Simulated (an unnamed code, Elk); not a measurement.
Spin–orbit splittings in Ag

```
Ag
1.0
     2.93000    0.00000    0.00000
    -1.46500    2.53745    0.00000
     0.00000    0.00000    4.79000
Ag
2
Cartesian
  0.0000 1.6916 1.1975
  1.4650 0.8458 3.5925
```

Atoms are numbered in the order listed.

The cell is COD entry 1509145, as deposited and not checked against the literature; nothing was relaxed.

Levels of theory: DFT, PBE, all-electron APW+lo, Dirac cores, scalar-relativistic bands (Elk 11.2.3 with local patches); DFT, PBE, all-electron APW+lo, Dirac cores, scalar-relativistic bands with second-variational spin-orbit coupling (Elk 11.2.3 with local patches).

Settings: a Γ-centred 11×11×6 k mesh, Fermi–Dirac smearing of 0.0816 eV, R·Kmax = 8 on the mean sphere radius, lmax = 10, no spin polarisation; the unnamed code's LAPW agrees with Elk's plain run of this crystal in finding no gap (where the two part, Elk's levels and gaps are left out).

Levels between -4 and 3 eV, each run counted from its own valence-band top where it has a gap, else its Fermi level. Scalar levels are listed once for both spins; with the coupling every spinor state is counted. Levels near the edges of the range can cross them.

Problem. At Γ (0.000, 0.000, 0.000) the scalar-relativistic levels are -3.18 (×2), -0.44. What are they with spin–orbit coupling?

Solution. -3.95 (×2), -3.31 (×2), -3.04 (×2), -0.44 (×2).

Problem. At H (0.333, 0.333, 0.500) the scalar-relativistic levels are -3.13 (×2). What are they with spin–orbit coupling?

Solution. -3.89 (×2), -3.16 (×2), -3.08 (×2).

Problem. At K (0.333, 0.333, 0.000) the scalar-relativistic levels are -3.30 (×2), -3.20, 2.89 (×2), 2.95. What are they with spin–orbit coupling?

Solution. -3.99 (×2), -3.41 (×2), -3.19 (×2), -3.18 (×2), 2.86 (×2), 2.91 (×2), 2.95 (×2).

Wall time of the runs with 2 atoms in the input: unnamed code, 38 s on one thread of AMD EPYC 7B13 (Zen 3). The hosts were shared with other jobs. The unnamed code was a development build.
